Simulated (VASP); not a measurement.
Runs of VASP 6.6.1 on SnS. The structure is cubic, space group Fm-3m (No. 225). Conventional cell: a = 5.800 Å, b = 5.800 Å, c = 5.800 Å, α = 90.00°, β = 90.00°, γ = 90.00°. Sn (site symmetry m-3m) has 6 S at 2.90 Å as nearest neighbours. S (site symmetry m-3m) is surrounded by 6 Sn at 2.90 Å. Measurements of this composition are mostly on another form, of space group No. 62.

```csv
task,level,spin,screening parameter,exchange at q = 0,pressure (GPa)
single point,HSE06,"SOC, no magnetisation",0.2 1/A,-,(a)
band structure,HSE06,off,0.2 1/A,-,-0.3
band structure,HSE03,off,-,-,-0.2
band structure,PBE0,off,-,truncated,-0.2
```

Alike in all rows: potentials or basis VASP PAW PBE potentials, release 64 (Sn_d, S); cell as given; k mesh 6 × 6 × 6; cutoff (eV) 520; smearing gaussian 0.02 eV.

Estimate the missing entries.

(a) -0.4.

Caveats: the PAW data sets were made with another functional, which shifts forces and pressure a little.

Cost: 4 timed runs behind this (inputs of 2 atoms) took 18 to 24 min of wall time each, on 4 MPI ranks of Intel Xeon 6975P-C (Granite Rapids). The hosts were shared with other jobs, which can slow a run.
